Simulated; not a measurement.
Ti2Pd, DFT, PBEsol, PAW with the program's default frozen-core files, scalar-relativistic, run on 1 thread of Intel(R) Xeon(R) Platinum 8488C (Sapphire Rapids) on a shared host.

The geometry is COD entry 1522585, unchecked; take it as a test cell. The listed cell was then made from it by scaling, straining or moving an atom.

Command: `dft run input.yaml --threads 1 --pin off --max-ram 4096MiB --backend cpu --events-out ev --progress --plain --runs-dir out`

```yaml
crystal:
  lattice:
    - [-1.56045, 1.56045, 5.027]
    - [1.56045, -1.56045, 5.027]
    - [1.56045, 1.56045, -5.027]
  atoms:
    - { symbol: Ti, position: [0.34, 0.34, 0.0] }
    - { symbol: Ti, position: [0.66, 0.66, 0.0] }
    - { symbol: Pd, position: [0.0, 0.0, 0.0] }
kpoints:
  mp_grid: { grid: [16, 16, 16] }
scf:
  occupations: { method: fermi_dirac, width: 0.05 }
hamiltonian:
  xc: pbesol
  pseudopotentials: { kind: paw }
output:
  forces: true
  stress: true
  eigenvalues: true
  efg: { contact_densities: true }
  write_density: true
  write_potential: true
  elf: true
  volumetric_format: npy
```

(1) How large is the problem that the program sets up?

(2) Estimate the wall time and the peak memory.

(3) And the same cell and mesh by all-electron PAW (datasets made for this crystal), asked for forces, stress, eigenvalues, efg, on the same hardware?

Results:

(1) 349 irreducible k-points, 957 plane waves at Γ, 26 bands.

(2) 20 s of wall time for 7 SCF iterations, with a peak of 0.67 GiB. Times on shared machines scatter by tens of per cent.

(3) 46 s, peak memory 1.2 GiB.
